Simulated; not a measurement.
**ZnP2O6 and a variant**

Base: a refined structure from the COD, its atoms then relaxed with PBE in this cell.

```
Zn P O
1.0
     4.86700   -4.44450    0.00000
     4.86700    4.44450    0.00000
    -1.57396    0.00000    4.70681
Zn P O
2 4 12
Direct
  0.88177 0.11823 0.25000
  0.11823 0.88177 0.75000
  0.80263 0.62135 0.23774
  0.37865 0.19737 0.26226
  0.19737 0.37865 0.76226
  0.62135 0.80263 0.73774
  0.36547 0.34531 0.04169
  0.65469 0.63453 0.45831
  0.63453 0.65469 0.95831
  0.34531 0.36547 0.54169
  0.94945 0.80088 0.33934
  0.19912 0.05055 0.16066
  0.05055 0.19912 0.66066
  0.80088 0.94945 0.83934
  0.89335 0.40416 0.18110
  0.59584 0.10665 0.31890
  0.10665 0.59584 0.81890
  0.40416 0.89335 0.68110
```

Atoms are numbered from 1 in the order listed; like atoms form one site, named after its first atom.

Method: Kohn–Sham DFT, PBE, plane waves and PAW, scalar-relativistic, 420 eV cutoff, Γ-centred 4×4×5 k-points, Fermi–Dirac smearing 0.02 eV.

Gradients in 10²¹ V/m², for some of the sites:

| site | atoms | V_zz base | η base | V_zz variant | η variant |
| --- | --- | --- | --- | --- | --- |
| Zn1 | 1 | -2.27 | 0.16 | -2.51 | 0.41 |
| Zn2 | 2 | -2.27 | 0.16 | -2.02 | 0.28 |
| P3 | 3 | -6.88 | 0.33 | -8.06 | 0.39 |
| P6 | 6 | -6.88 | 0.33 | -6.74 | 0.32 |
| O8 | 8 | 14.08 | 0.36 | 14.07 | 0.35 |
| O9 | 9 | 14.08 | 0.36 | 14.09 | 0.33 |
| O11 | 11 | 9.37 | 0.53 | 6.69 | 0.56 |
| O12 | 12 | 9.37 | 0.53 | 9.40 | 0.53 |
| O13 | 13 | 9.37 | 0.53 | 9.50 | 0.52 |
| O14 | 14 | 9.37 | 0.53 | 9.25 | 0.56 |
| O15 | 15 | 10.06 | 0.17 | 9.81 | 0.19 |
| O16 | 16 | 10.06 | 0.17 | 10.18 | 0.16 |
| O17 | 17 | 10.06 | 0.17 | 10.17 | 0.17 |
| O18 | 18 | 10.06 | 0.17 | 10.13 | 0.16 |

Q: Which change was made?
A. volume scaled by 1.06, ions relaxed
B. volume scaled by 0.96, ions relaxed
C. atom 11 (O) moved by 0.10 Å along (-0.082, -0.048, -0.032) Å
D. x stretched by 2 %, ions relaxed

A: C. It leaves 18 symmetry-distinct sites where the base has 5, which no other option does. The largest change of V_zz is on O11, from 9.37 to 6.69. In per cent, |V_zz| changes by -11 to +10 on Zn, -2 to +17 on P, -29 to +1 on O (all sites that start above 0.5). Where |V_zz| stays above 0.1, η moves most on Zn1, from 0.16 to 0.41. The table leaves out 4 of the 18 sites, with |V_zz| up to 14.11; their tensors move by 0.08 at most along any direction. The statements above cover all sites.

For the base: At this cell the principal stresses reach 5 GPa in size with PBE, which can matter for small gradients.
For the variant: At this cell the PBE pressure is 6 GPa (principal stresses up to 10 GPa in size), so with PBE the cell would grow if it were relaxed. With the atom moved the PBE pressure is 6 GPa. The atoms aren't relaxed after the move (largest force 5.9 eV/Å).

Run times: 5 timed runs behind this (inputs of 18 atoms) needed 1.7 to 3.3 min of wall time each (median 2.5 min), on one thread of Arm Neoverse V2. Launch command: `dft run input.yaml --threads 1 --pin off --max-ram 3072MiB --backend cpu --events-out ev --progress --plain --runs-dir out`. The hosts were shared with other jobs. The program was a development build.
